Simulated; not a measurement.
Pa under changes of volume

One of the cells (25.441 Å³/atom); the others are scaled copies at fixed shape and fractional positions:

```
Pa
1.0
    -1.97550    1.97550    1.62972
     1.97550   -1.97550    1.62972
     1.97550    1.97550   -1.62972
Pa
1
Cartesian
  0.0000 0.0000 0.0000
```

| Quantity | Value |
| --- | --- |
| Program | unnamed code |
| Functional | PBEsol |
| Potentials or basis | built-in PAW |
| Cutoff | 420 eV (not typed: the program's choice for these potentials) |
| k mesh | 11 × 11 × 11 |
| Occupations | fermi-dirac, width 0.05 eV |
| Spin | no spin polarisation |

```csv
volume (Å³/atom),energy over the lowest point (meV/atom),pressure (GPa)
23.944,0.00,-2.3
24.443,10.42,-4.3
24.942,26.67,-6.1
25.441,48.30,-7.7
25.939,?,?
26.438,105.87,-10.5
```

Q: What does the run at 25.939 Å³/atom give?

A: Energy over the lowest point 74.86 meV/atom; pressure -9.2 GPa.

Worked out: A Birch-Murnaghan fit of order 3 (a polynomial in V^(-2/3)) to the other rows has its minimum at 23.39 Å³/atom, just outside them, with B0 = V·E''(V) = 105 GPa and B' = 3.0 at fixed shape and positions, which overstates the stiffness. It gives 74.79 meV/atom at 25.939 Å³/atom, against the run's 74.86, and -dE/dV = -9.3 GPa, against -9.2.

Energies are extrapolated to zero smearing.

Caveats: the PAW data sets come from PBE, with cores solved anew for the run's functional, which leaves a small shift of forces and pressure.

Timing: 6 timed runs behind this (PBEsol single point) needed 1.6 to 2.1 s of wall time each (median 1.8 s), on 2 threads of Arm Neoverse V1. Launch command: `dft run input.yaml --threads 2 --pin off --max-ram 5632MiB --backend cpu --events-out ev --progress --plain --runs-dir out`. The hosts were shared with other jobs. The program was a development build.
